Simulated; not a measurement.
## Cs2NaYF6 (Fm-3m) by several functionals

All numbers come from a PAW code. No magnetic order and no zero-point or thermal motion.

A 10-atom cell of Cs2NaYF6 started from a crystallographic database, relaxed with r2SCAN. It is cubic, Fm-3m (No. 225); conventional cell a = 9.027 Å, 18.39 Å³ an atom. Around Cs lie 12 F at 3.19 Å; around Na lie 6 F at 2.34 Å; around Y lie 6 F at 2.18 Å; around F lie 1 Y at 2.18 Å and 1 Na at 2.34 Å and 4 Cs at 3.19 Å.

Band edges at fixed r2SCAN geometry:
```tsv
level	k mesh	gap (eV)	kind	edges	least direct gap (eV)
PBE+SOC	6×6×6	7.21	indirect	Γ–L (0.33) → Γ	7.22
r2SCAN	6×6×6	8.09	direct	Γ	8.09
HSE06	4×4×4	9.30	indirect	Γ–X (0.04) → Γ	9.30
PBE0	4×4×4	10.06	indirect	Γ–X (0.04) → Γ	10.06
```
Wave cutoffs: 420 eV, 500 eV (r2SCAN).
Points off the special ones are mesh points or PBE's searched band edges, reused at the other levels. PBE's own run along the path (7.23 eV) came before the search for the edges and missed one, so it isn't listed.

The HSE06 gap is indirect, 9.301 eV (Γ–X (0.04 of the way from Γ) to Γ), below the direct gap of 9.302 eV at Γ. Least and direct gap differ so little that the kind isn't settled.

Direct and least gap lie within 0.04 eV at some levels, so the kind of gap isn't settled.

Only the levels marked +SOC include spin-orbit coupling.

The meshes of the hybrids are coarse, so their gaps aren't converged to the digits shown.

Cost: 7 timed runs behind this (inputs of 10 atoms) took 7.1 to 70 s of wall time each (median 15 s), on 2 threads of AMD EPYC 7R13 (Zen 3), plus one NVIDIA H100 GPU for 3 of the runs. For example: PBE band structure, 7.1 s on 2 threads; HSE06 single point, 70 s on one NVIDIA H100 GPU, with 2 threads. The times give a sense of scale, and aren't a controlled comparison. The hosts were shared with other jobs. The program was a development build.
